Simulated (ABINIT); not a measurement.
ZrPbO3, 5 atoms in the cell. It takes space group Pm-3m (No. 221, cubic). The conventional cell has a = 4.209 Å, b = 4.209 Å, c = 4.209 Å, α = 90.00°, β = 90.00°, γ = 90.00°. Pb (site symmetry m-3m) has 12 O at 2.98 Å as nearest neighbours. Around Zr (site symmetry m-3m) lie 6 O at 2.10 Å. Around O (site symmetry 4/mmm) lie 2 Zr at 2.10 Å. The cell is a database's computed one.

- Program: ABINIT 10.8.3 (patched build)
- Task: single point
- Functional: PBEsol
- Potentials or basis: PseudoDojo NC SR PBEsol v0.4.1 standard
- Cutoff: 980 eV
- k mesh: 4 × 4 × 4
- Occupations: fermi-dirac, width 0.05 eV
- Spin: no spin polarisation

Potentials or basis: PseudoDojo NC SR PBEsol v0.4.1 standard.

The run is started by

```console
$ mpirun --bind-to none -np 4 abinit run.abi > log 2>&1
```

Hardware: 4 MPI ranks on Intel(R) Xeon(R) Platinum 8488C (Sapphire Rapids) (shared host).

Q: Estimate the wall time of this run.

A: It took 20 s on 4 MPI ranks on Intel(R) Xeon(R) Platinum 8488C (Sapphire Rapids), with other jobs on the host, peak memory 0.32 GiB a rank. Counts: scf iterations 12, mpi ranks 4, k points 10, bands 27, plane waves 5206.
